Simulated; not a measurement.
## B6P: Coordination and 11B quadrupole coupling

Cell: a Materials Project structure (computed, not necessarily an observed phase), atoms as given.

Space group R-3m:H (No. 166); a = 5.9794, c = 11.8277 Å, γ = 120.00°.

| site | Wyckoff | site symmetry | x | y | z |
| --- | --- | --- | --- | --- | --- |
| B1 | 18h | .m | 0.8222 | 0.1778 | 0.3618 |
| B7 | 18h | .m | 0.8954 | 0.1046 | 0.1174 |
| P | 6c | 3m | 0.0000 | 0.0000 | 0.4053 |

One atom of each set is listed; the run and its k-mesh use a cell of 14 atoms with edges of 5.24, 5.24, 5.24 Å.

All values are calculated (DFT, r2SCAN, plane waves and PAW, scalar-relativistic, 500 eV cutoff, Γ-centred 7×7×7 k-points, Fermi–Dirac smearing 0.05 eV), not measured.

Q(11B) = 40.59 mb.

Q: Rank these B sites by |C_Q|, smallest first.
A. B1: 5 B at 1.75–1.80 Å, 1 P at 1.91 Å
B. B7: 6 B at 1.74–1.88 Å

A: A (0.108 MHz, η = 0.25), B (1.35 MHz, η = 0.20).

Like point charges on the first shell alone (each adding as 1/d³) would give the same order.

Timing: the run behind this (14 atoms in its input) took 32 s (wall time) on one thread of Intel Xeon Platinum 8259CL (Skylake/Cascade Lake). The host was shared, and the program was a development build.
